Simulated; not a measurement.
A plane-wave DFT run (scalar-relativistic PAW potentials unless the input names others): input and command.

```yaml
crystal:
  lattice:
    - [2.8161325264, 0.0, 0.0]
    - [-0.9387108421, 2.6550752082, 0.0]
    - [0.0, 0.0, 24.1974503171]
  atoms:
    - { symbol: Ti, position: [0.5, 0.5, 0.3099500113] }
    - { symbol: Ti, position: [0.0, 0.0, 0.4049750057] }
    - { symbol: Ti, position: [0.5, 0.5, 0.5] }
    - { symbol: Ti, position: [0.0, 0.0, 0.5950249943] }
    - { symbol: Ti, position: [0.5, 0.5, 0.6900499887] }
basis:
  ecutwfc: 500
kpoints:
  mp_grid: { grid: [13, 13, 1] }
hamiltonian:
  xc: r2scan
scf:
  max_iter: 50
output:
  forces: true
  eigenvalues: true
  stress: true
efield:
  axis: 3
  dipole_correction: true
  ramp_width: 0.04
```

```bash
dft run input.yaml --threads 1 --pin off --max-ram 2560MiB --backend cpu --events-out ev --progress --plain --runs-dir out
```

Problem. What will the program do with this input?

Solution. The program refuses it, because of no occupation method (scf.occupations: {"method": "gaussian", "width": 0.1} → not typed). With the sound run's settings it is accepted.

Abridged log:
```
Error: YAML parse error: `scf.occupations.method` is required: fixed only where the cell keeps a band gap throughout the run, explicit beside scf.occupations.values (under evaluate: without them), else a smearing such as fermi_dirac (scf.occupations.width is optional; its entry in the input reference gives the default)
```